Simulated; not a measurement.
CsH (Pm-3m) from a database of computed structures at its r2SCAN geometry, run in a PAW code at 2 levels of theory. No spin polarisation and no zero-point or thermal motion.

The DDH-PBE0 input:
```yaml
crystal:
  lattice:
    - [3.813066147, 0.0, 0.0]
    - [0.0, 3.813066147, 0.0]
    - [0.0, 0.0, 3.813066147]
  atoms:
    - { symbol: Cs, position: [0.0, 0.0, 0.0] }
    - { symbol: H, position: [0.5, 0.5, 0.5] }
  host: atoms
kpoints:
  mp_grid: { grid: [4, 4, 4] }
  band_path:
    path:
      - [0.0, 0.0, 0.0]
      - [0.0, 0.5, 0.0]
      - [0.5, 0.5, 0.0]
      - [0.5, 0.5, 0.5]
      - [0.0, 0.0, 0.5]
    npoints: 1
hamiltonian:
  xc:
    exchange: pbe
    correlation: pbe
    exx: { coeff: inverse_dielectric }
scf:
  occupations: { method: fixed }
  n_extra_bands: 4
output:
  forces: true
  stress: true
  eigenvalues: true
  write_density: true
  write_potential: true
  elf: true
  volumetric_format: npy
```

Main results, then, where recorded, the levels near the gap in eV from the Fermi energy (columns number the bands from 0), one row a point of the path (Γ, X, M, R, X):
```
Crystal: 2 atoms, lattice volume = 55.440 Å³
Symmetry: 48 space group operations
Space group: Pm-3m (ITA 221)
```
```
ε∞ on k-mesh 4×4×4 of a primitive cell: xx 3.6332, yy 3.6332, zz 3.6332; 3/Tr ε∞, of that cell with its empty space = 0.2752413531736169
Basis set: ecut = 420 eV, 1045 PW (Γ)
k-points: 10 of 64
hybrid outer 1: dexx = +2.942e-3 eV, tail = 5.62e-6 eV
hybrid outer 2: dexx = +1.822e-7 eV, tail = 4.91e-9 eV, Δε = 6.55e-4 eV
hybrid SCF converged: 2 outer / 10 inner (+2 warm-up)
Free energy (F): -5691.311671 eV
Fermi energy:    3.325696 eV
--- Stress (GPa, compression-positive) ---
        0.134185       0.000000       0.000000
        0.000000       0.134185       0.000000
        0.000000       0.000000       0.134185
  P = ⅓ Tr σ = 0.1342 GPa (1.342 kbar)
```
```tsv
band_1	band_2	band_3	band_4	band_5	band_6	band_7
-8.414	-8.414	-8.414	-2.209	5.301	5.301	9.412
-10.105	-8.244	-8.244	-0.311	4.480	6.149	8.148
-9.724	-9.724	-8.091	-1.369	6.456	8.442	8.675
-9.478	-9.478	-9.478	0.000	4.520	4.520	4.520
-10.105	-8.244	-8.244	-0.311	4.480	6.149	8.148
```

With DDH-PBE0 the valence top lies at R and the conduction bottom at X, 4.48 eV higher; the smallest vertical gap, at R, is 4.52 eV.

Question: Another run on the same cell gave
```
Basis set: ecut = 420 eV, 1045 PW (Γ)
k-points: 10 of 64
hybrid outer 1: dexx = +9.512e-2 eV, tail = 6.94e-4 eV
hybrid outer 2: dexx = +5.009e-5 eV, tail = 4.59e-6 eV, Δε = 1.36e-2 eV
hybrid outer 3: dexx = +3.999e-7 eV, tail = 4.38e-8 eV, Δε = 1.02e-3 eV, ΔF = 3.62e-31 eV/Å
hybrid SCF converged: 3 outer / 14 inner (+2 warm-up)
Free energy (F): -5621.563706 eV
Fermi energy:    1.148590 eV
--- Stress (GPa, compression-positive) ---
        2.855427       0.000000       0.000000
        0.000000       2.855427       0.000000
        0.000000       0.000000       2.855427
  P = ⅓ Tr σ = 2.8554 GPa (28.554 kbar)
```
```tsv
band_1	band_2	band_3	band_4	band_5	band_6	band_7
-9.218	-9.218	-9.218	-2.418	11.008	11.008	15.638
-11.316	-9.018	-9.018	-0.310	10.070	11.947	14.094
-10.771	-10.771	-8.838	-1.461	12.335	14.444	14.583
-10.495	-10.495	-10.495	0.000	10.000	10.000	10.000
-11.316	-9.018	-9.018	-0.310	10.070	11.947	14.094
```
Which level of theory gave it?

Answer: It is Hartree-Fock, judged by the exchange loop and the size of the gap (a near hybrid could fit too), on 4×4×4; the blocks that differ from the first input, but for the band path:
```yaml
hamiltonian:
  xc: hf
```
(crystal.host left out)
With Hartree-Fock the gap is 10.00 eV and direct, at R. At this geometry Hartree-Fock finds +2.9 GPa, compression counted positive: its own equilibrium volume is larger. (The program warns that its thresholds are loose for a hybrid's stress.)

Totals of different functionals can't be compared.

The runs are scalar-relativistic, without spin-orbit coupling.

The meshes of the hybrids are coarse, so their gaps aren't converged to the digits shown.

Run times: 6 timed runs behind this (inputs of 2 atoms) took 1 to 23 s of wall time each (median 6.1 s), on 2 threads of Arm Neoverse V1. Of these: PBE band structure, 1 s; PBE relaxation, 2.1 s; r2SCAN relaxation, 5.7 s. Launch command: `dft run input.yaml --threads 2 --pin off --max-ram 2211MiB --backend cpu --events-out ev --progress --plain --runs-dir out`. This isn't a like-for-like benchmark. The machines were shared with other jobs. The program was a development build.
